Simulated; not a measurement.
**ScPt: response to uniaxial strain along c**

An exercise on one series of results from a longer session: the logs are not shown, and one member is left open.

Program: an electronic-structure code. Level of theory: DFT PBEsol, scalar-relativistic, plane waves, PAW. These are calculated values, not measurements.

2 further runs of the same task are left out: 2 set aside as unsound or not needed.

## The starting structure

Symmetry: Pm-3m, No. 221, cubic system. Conventional cell: a = 3.260 Å, b = 3.260 Å, c = 3.260 Å, α = 90.00°, β = 90.00°, γ = 90.00°. Sc (site symmetry m-3m) is surrounded by 8 Pt at 2.82 Å. Pt (site symmetry m-3m) has 8 Sc at 2.82 Å in its first shell of neighbours.

Structure file:

```cif
data_structure
_symmetry_space_group_name_H-M 'Pm-3m'
_symmetry_Int_Tables_number 221
_cell_length_a 3.2603
_cell_length_b 3.2603
_cell_length_c 3.2603
_cell_angle_alpha 90.000
_cell_angle_beta 90.000
_cell_angle_gamma 90.000
_cell_volume 34.65
loop_
_atom_site_label
_atom_site_type_symbol
_atom_site_symmetry_multiplicity
_atom_site_Wyckoff_symbol
_atom_site_fract_x
_atom_site_fract_y
_atom_site_fract_z
_atom_site_occupancy
Sc1 Sc 1 b 0.50000 0.50000 0.50000 1
Pt1 Pt 1 a 0.00000 0.00000 0.00000 1
```

This cell was relaxed beforehand with the same method: volume 17.33 Å³/atom, gap on the mesh none (metal).

The unstrained cell was computed beforehand with the same settings: E(σ→0) = -14497.6051 eV for 2 atoms, gap none (metal).

Set-up of the first run:

input.yaml

```yaml
crystal:
  lattice:
    - [3.2684206216, 0.0, 0.0]
    - [0.0, 3.2684206216, 0.0]
    - [0.0, 0.0, 3.2276672473]
  atoms:
    - { symbol: Sc, position: [0.5, 0.5, 0.5] }
    - { symbol: Pt, position: [0.0, 0.0, 0.0] }
basis:
  ecutwfc: 420
kpoints:
  mp_grid: { grid: [16, 16, 16] }
hamiltonian:
  xc: pbesol
scf:
  occupations: { method: gaussian, width: 0.1 }
output:
  forces: true
  stress: true
  eigenvalues: true
relax:
  adjacent_minimum: "off"
  f_tol: 0.008
  max_steps: 40
  cell: { stress_tol: 0.015, fix: [c, angles] }
```

Run with:

```bash
> dft run input.yaml --threads 1 --pin off --max-ram 2560MiB --backend cpu --events-out ev --progress --plain --runs-dir out
```

Steps of the session up to this table: Strain -1.0 %; At +1.0 %; The cell strained by -2.0 %; At +2.0 %; At -3.0 %; Strain +3.0 %.

One of the session's tables, all rows but one given; the rest of the session is left out.

Lengths are those of the vectors of the cell that was run; stresses in GPa:

| strain (%) | ΔE (meV/atom) | a (Å) | b (Å) | c (Å) |
| --- | --- | --- | --- | --- |
| -3.0 | 5.8 | 3.299 | 3.299 | 3.162 |
| -2.0 | 2.7 | 3.284 | 3.284 | 3.195 |
| -1.0 | ? | ? | ? | ? |
| +0.0 | 0.0 | 3.260 | 3.260 | 3.260 |
| +1.0 | 0.4 | 3.246 | 3.246 | 3.293 |
| +2.0 | 1.7 | 3.234 | 3.234 | 3.325 |
| +3.0 | 4.2 | 3.222 | 3.222 | 3.358 |

Q: Estimate the row for strain (%) = -1.0 from the others.

Worked estimate for «ΔE (meV/atom)». A straight line through the neighbours (-2.0, 2.7) and (0.0, 0.0) gives 2.7 + (0.0 − 2.7) × (-1.0 + 2.0) / (0.0 + 2.0) = 1.4; a parabola fitted to 4 rows on both sides gives 0.8.

**Answer.** ΔE (meV/atom): 0.6; a (Å): 3.271; b (Å): 3.271; c (Å): 3.228. In «ΔE (meV/atom)» the line misses by +0.8 and the parabola by +0.2.

ΔE is over the unstrained cell. Stress in GPa, positive in compression, on the Cartesian axes of the input. 

Wall times with 2 atoms in the input: PBEsol single point, 5.2 s; PBEsol cell relaxation (7 runs), 16 to 80 s each. They ran on one thread of Arm Neoverse V1 or Arm Neoverse V2. This isn't a like-for-like benchmark. The hosts were shared with other jobs. The program was a development build.
